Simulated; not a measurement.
**A plane-wave run on PdPtF6**

Input file of the program:

```yaml
crystal:
  lattice:
    - [5.049442, 0.0, 0.0]
    - [-2.524721, 4.372949, 0.0]
    - [0.0, -2.915296, 4.782838]
  atoms:
    - { symbol: Pd, position: [0.0, 0.0, 0.0] }
    - { symbol: Pt, position: [0.5, 0.0, 0.5] }
    - { symbol: F, position: [0.2743, 0.1651, 0.7361] }
    - { symbol: F, position: [0.571, 0.8453, 0.7361] }
    - { symbol: F, position: [0.8908, 0.4618, 0.7361] }
    - { symbol: F, position: [0.7257, 0.8349, 0.2639] }
    - { symbol: F, position: [0.429, 0.1547, 0.2639] }
    - { symbol: F, position: [0.1092, 0.5382, 0.2639] }
  symmetry: { tolerance: 0.0003 }
kpoints:
  mp_grid: { grid: [6, 6, 6], shift: [0, 0, 0] }
magnetization:
  spin_polarized: false
scf:
  occupations: { method: fermi_dirac }
  lower_state_search: "off"
  max_iter: 200
hamiltonian:
  pseudopotentials: { kind: paw }
  xc: r2scan
basis:
  ecutwfc: 500
  fft_grid_basis: typed
output:
  forces: true
  stress: true
  eigenvalues: true
  bader: true
  populations: true
  elf: true
  write_potential: true
  volumetric_format: npy
  dos:
    e_range: [-12, 8]
    de: 0.05
    projected: { site_lists: { F: [F], Pd: [Pd], Pt: [Pt] } }
checkpoint:
  read: saved_state
```

The run starts from an earlier solution of this cell. 

Parts of the output:

```
Warning: crystal.lattice misses the space group found at crystal.symmetry.tolerance 3.0e-4 in a digit that the deck types, which is why this is a warning: making the lattice exact moves one of its numbers by a whole unit of that number's last typed decimal, or more. The operation that it misses by the most changes a squared length by the fraction 1.98e-6.
Pseudopotentials: kind: paw
Pseudopotential: Pd, paw, valence charge 18, recommended cutoff 500 eV (meta_gga), Pd.paw
Pseudopotential: Pt, paw, valence charge 18, recommended cutoff 500 eV (meta_gga), Pt.paw
Pseudopotential: F, paw, valence charge 7, recommended cutoff 500 eV (meta_gga), F.paw
Functional definition: r2SCAN
  exchange = r2scan_x(k0 = k0, k1 = k1, a1 = a1)
  correlation = r2scan_c
Crystal: 8 atoms, lattice volume = 105.610 Å³
Basis set: ecut = 500 eV, 2663 PW (Γ), exchange–correlation on 160×160×180 points (64 copies of the dense FFT grid, shifted against one another)
Bands: 47, of which v1, the nominal top of the filled ones, is band 39 counted from 1 (38 counted from 0)
Symmetry: 6 space group operations
Space group: R-3 (ITA 148), of the structure as read, at distance tolerance 1.4e-3 Å
k-points: 40 of 216
Initial density: read from a saved state, or passed on in memory by an earlier SCF of this step, an earlier step, the calling program or the single point that the run made first
Functional: x = r2scan, c = r2scan; τ floored in thin density (d = 2e-4 eV/Å³)
Free energy (F): -24374.9197 eV
Harris-Foulkes:  -24374.9197 eV  (|F-HF|=5.68e-9)
Internal energy: -24374.6528 eV  (E = F + TS)
E sigma→0 (E₀):  -24374.7863 eV
Entropy (-TS):   -0.2669 eV (-33.361 meV/atom)
Fermi energy:    6.0917 eV
--- Stress (GPa, compression-positive) ---
        2.2909       0.0000       0.0000
        0.0000       2.2909       0.0000
        0.0000       0.0000       2.4294
  P = ⅓ Tr σ = 2.3370 GPa (23.370 kbar)
--- Löwdin populations: 8 sites ---
  site symbol       q [e]
     0     Pd     16.4555
     1     Pt     16.0545
     2      F      7.5120
     3      F      7.5120
     4      F      7.5120
     5      F      7.5120
     6      F      7.5120
     7      F      7.5120
  spilling = 0.0054 (of n_electrons = 78.0000)
--- Bader charges: 8 sites ---
  site symbol  charge [e]  shift [e]
     0     Pd      1.3059     0.0036
     1     Pt      2.0739     0.0107
     2      F     -0.5633     0.0012
     3      F     -0.5633     0.0012
     4      F     -0.5633     0.0012
     5      F     -0.5633     0.0012
     6      F     -0.5633     0.0012
     7      F     -0.5633     0.0012
```

Total energies depend on the potentials used, so only differences within one code and one set of settings carry meaning.

Origin: a database entry at a rescaled volume. Caveats: many states at the Fermi level without spin polarisation, so a magnetic state may lie lower.

The run behind this (8 atoms in its input) took 1.7 min on one thread (processor not recorded). The program was a development build.
